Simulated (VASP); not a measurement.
Write the native input for VASP 6.6.1 that does the following.

| Property | Result |
| --- | --- |
| Task | single point |
| Functional | PBE |
| Potentials or basis | VASP PAW PBE potentials, release 64 (Ta_pv, Se) |
| Cutoff | 520 eV |
| k mesh | 9 × 9 × 2 |
| Occupations | fermi-dirac, width 0.05 eV |
| Spin | no spin polarisation |
| Further INCAR settings | ALGO = Normal; EDIFF = 1e-07; NBANDS = 32 |

The structure of TaSe2 lies in POSCAR:

```
TaSe2
1.0
    3.4300000000      0.0000000000      0.0000000000
   -1.7150000000      2.9704671350      0.0000000000
    0.0000000000      0.0000000000     12.7100000000
Ta Se
2 4
Direct
    0.0000000000      0.0000000000      0.7500000000
    0.0000000000      0.0000000000      0.2500000000
    0.6666666667      0.3333333333      0.8820000000
    0.3333333333      0.6666666667      0.3820000000
    0.6666666667      0.3333333333      0.6180000000
    0.3333333333      0.6666666667      0.1180000000
```

The input as run:

INCAR

```
SYSTEM = TaSe2
PREC = Accurate
ENCUT = 520
EDIFF = 1E-7
ISMEAR = -1
SIGMA = 0.05
LREAL = .False.
LASPH = .True.
NELM = 100
ALGO = Normal
ISIF = 2
LWAVE = .False.
LCHARG = .True.
GGA = PE
LELF = .True.
LVHAR = .True.
NBANDS = 32
```

KPOINTS

```
Automatic mesh
0
Gamma
  9 9 2
  0 0 0
```

Potentials or basis: VASP PAW PBE potentials, release 64 (Ta_pv, Se).

Run with:

```bash
$ cat potpaw_PBE.64/Ta_pv/POTCAR potpaw_PBE.64/Se/POTCAR > POTCAR
$ mpirun -np 1 vasp_std > vasp.out
```

Results of the run:

* Pressure: 3.3 GPa
* Largest force: 0.091 eV/Å
* Band gap on the k mesh: none (metal or under the smearing width)

Caveat: this functional lacks dispersion, which binds the layers, so the pressure and a relaxed spacing across them are unreliable.

Wall time 93 s on 1 thread of Intel(R) Xeon(R) 6975P-C (Granite Rapids) (shared host), peak memory 0.29 GiB.
